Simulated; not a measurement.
# WO₃: how the axes shrink under pressure

WO₃, P6/mmm, a = 7.443 Å, c = 3.827 Å. This isn't the usual stable structure of the compound. The program: PBE+U, PAW, 420 eV, Γ-centred 6×6×8 mesh on 12 atoms, Gaussian smearing 0.02 eV; U_eff W 6.20 eV; no spin polarisation. Cell and atoms are relaxed at each pressure, and no other structure is tried, so the rows at high pressure may lie past a change of phase. y = 100 ln(c/c0) with c0 = 3.8272 Å, so nearly a change in per cent. The pressures are the targets, met within 0.05 GPa.

| P (GPa) | y | 100 ln(a/a0) |
| --- | --- | --- |
| -3.0 | ? | ? |
| 0.0 | 0.00 | 0.00 |
| 3.0 | -0.45 | -0.60 |
| 8.0 | -1.14 | -1.53 |
| 15.0 | -2.00 | -2.76 |
| 30.0 | -3.55 | -5.05 |

**Question.** Fit y = c1 P + c2 P² to the other rows, give the linear compressibility along c, and predict the missing y.

**Answer.** Least squares on the rows shown. y = −0.1498 P + 0.001051 P². The linear compressibility along c is −c1/100 = 1.50 per TPa, against 2.00 along a from the same fit to the last column (its missing entry is 0.64): the crystal is softer along a at low pressure. At P = -3.0 the fit asked for gives 0.46. The run gave 0.49, so the fit is 0.03 too low, a small miss on the scale of the series.

Spin–orbit coupling is left out, which can shift energies with elements as heavy as these.

Run times: 12 of the runs behind this (inputs of 12 atoms) needed 30 s to 3 min of wall time each (median 72 s), on 2 threads of Intel Xeon Platinum 8375C (Ice Lake) or Intel Xeon at 2.5 GHz (Skylake/Cascade Lake). For example: PBE+U cell relaxation, 75 s. The hosts were shared with other jobs. The program was a development build.
